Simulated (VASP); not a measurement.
**YSb2 in VASP: convergence with PREC**

The system is YSb2.

```
CELL_PARAMETERS angstrom
1.80125 -3.18501 0.00000
1.80125 3.18501 0.00000
0.00000 0.00000 7.51645
ATOMIC_POSITIONS crystal
Sb 0.00340 0.50281 0.32514
Sb 0.50310 0.00142 0.67455
Y 0.99769 0.99675 0.99982
```

The cell comes from a database or a generator and needn't be the stable form of this composition.

The cell isn't the ideal one: atoms moved at random, drawn with an rms of 0.02 Å.

| Item | Value |
| --- | --- |
| Program | VASP 6.6.1 |
| Task | single point |
| Functional | PBE |
| Potentials or basis | VASP PAW PBE potentials, release 64 (Sb, Y_sv) |
| Cutoff | 520 eV |
| k mesh | 7 × 7 × 3 |
| Occupations | gaussian, width 0.02 eV |
| Spin | no spin polarisation |

These are the settings of the first run; the series varies PREC, with any setting tied to it.

Hardware: 1 thread of Intel(R) Xeon(R) Platinum 8375C CPU @ 2.90GHz (Ice Lake), on a shared host.

| PREC | energy less the tightest run, at zero smearing (meV/atom) | SCF cycles | CPU time (s) | peak memory (GiB) |
| --- | --- | --- | --- | --- |
| Low | 0.01 | 15 | 56 | 0.2 |
| Medium | -0.01 | 15 | 67 | 0.21 |
| Single | 0.00 | 15 | 130 | 0.21 |
| Normal | 0.00 | 15 | 64 | 0.23 |
| High | 0.01 | 15 | 99 | 0.22 |
| Accurate | 0.00 | 15 | 120 | 0.28 |

Against the tightest run, the energy stays within 1 meV/atom from Low on. The tightest run that finished is the yardstick and may itself not be fully converged.

Spin-orbit coupling is left out, which matters for the levels of Sb.
